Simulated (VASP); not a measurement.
Si3Mo5:

```
Si Mo
1.0
    -4.81000    4.81000    2.45000
     4.81000   -4.81000    2.45000
     4.81000    4.81000   -2.45000
Si Mo
6 10
Direct
  0.75000 0.75000 0.00000
  0.25000 0.25000 0.00000
  0.17000 0.67000 0.84000
  0.67000 0.83000 0.50000
  0.83000 0.33000 0.16000
  0.33000 0.17000 0.50000
  0.25000 0.75000 0.50000
  0.75000 0.25000 0.50000
  0.72300 0.57400 0.29700
  0.57400 0.27700 0.85100
  0.27700 0.42600 0.70300
  0.42600 0.72300 0.14900
  0.77700 0.07400 0.85100
  0.92600 0.77700 0.70300
  0.22300 0.92600 0.14900
  0.07400 0.22300 0.29700
```

```yaml
Program: VASP 6.6.1
Task: relaxation of cell and atoms
Functional: PBE
Potentials_or_basis: VASP PAW PBE potentials, release 64 (Si, Mo_sv)
Cutoff: 520 eV
k_mesh: 6 × 6 × 6
Occupations: gaussian, width 0.1 eV
Spin: no spin polarisation
```

At the start: pressure 4.5 GPa; volume 14.17 Å³/atom.

Task: Where does the relaxation end?

Result: Over 11 steps the energy falls by 7.1 meV/atom and the volume is 14.43 Å³/atom (+1.8 %); space group I4/mcm (No. 140, to 0.05 Å).

Step by step:
| step | energy change (eV) | largest force (eV/Å) | pressure (GPa) | volume (Å³) |
| --- | --- | --- | --- | --- |
| 1 | 0.0000 | 0.3275 | 4.53 | 226.73 |
| 2 | 0.1602 | 0.2142 | -8.66 | 240.13 |
| 3 | -0.0761 | 0.2744 | -0.62 | 231.47 |
| 4 | -0.1025 | 0.1484 | -0.27 | 231.15 |
| 5 | -0.1085 | 0.0961 | 0.04 | 230.92 |
| 6 | -0.1120 | 0.0527 | -0.07 | 230.98 |
| 7 | -0.1127 | 0.0259 | -0.13 | 231.03 |
| 8 | -0.1130 | 0.0118 | 0.33 | 230.59 |
| 9 | -0.1132 | 0.0093 | 0.15 | 230.76 |
| 10 | -0.1132 | 0.0131 | -0.14 | 231.05 |
| 11 | -0.1133 | 0.0074 | 0.00 | 230.91 |

Final structure:
```
CELL_PARAMETERS angstrom
-4.84161 4.84161 2.46260
4.84161 -4.84161 2.46260
4.84161 4.84161 -2.46260
ATOMIC_POSITIONS crystal
Si 0.75000 0.75000 0.00000
Si 0.25000 0.25000 0.00000
Si 0.16732 0.66732 0.83463
Si 0.66732 0.83268 0.50000
Si 0.83268 0.33268 0.16537
Si 0.33268 0.16732 0.50000
Mo 0.25000 0.75000 0.50000
Mo 0.75000 0.25000 0.50000
Mo 0.72426 0.57656 0.30082
Mo 0.57656 0.27574 0.85231
Mo 0.27574 0.42344 0.69918
Mo 0.42344 0.72426 0.14769
Mo 0.77574 0.07656 0.85231
Mo 0.92344 0.77574 0.69918
Mo 0.22426 0.92344 0.14769
Mo 0.07656 0.22426 0.30082
```

Run time: the PBE cell relaxation behind this (16 atoms in its input) needed 42 min of wall time on 4 MPI ranks of Intel Xeon Platinum 8259CL (Skylake/Cascade Lake). The command was `mpirun -np 4 vasp_std > vasp.out`. The host was shared with other jobs.
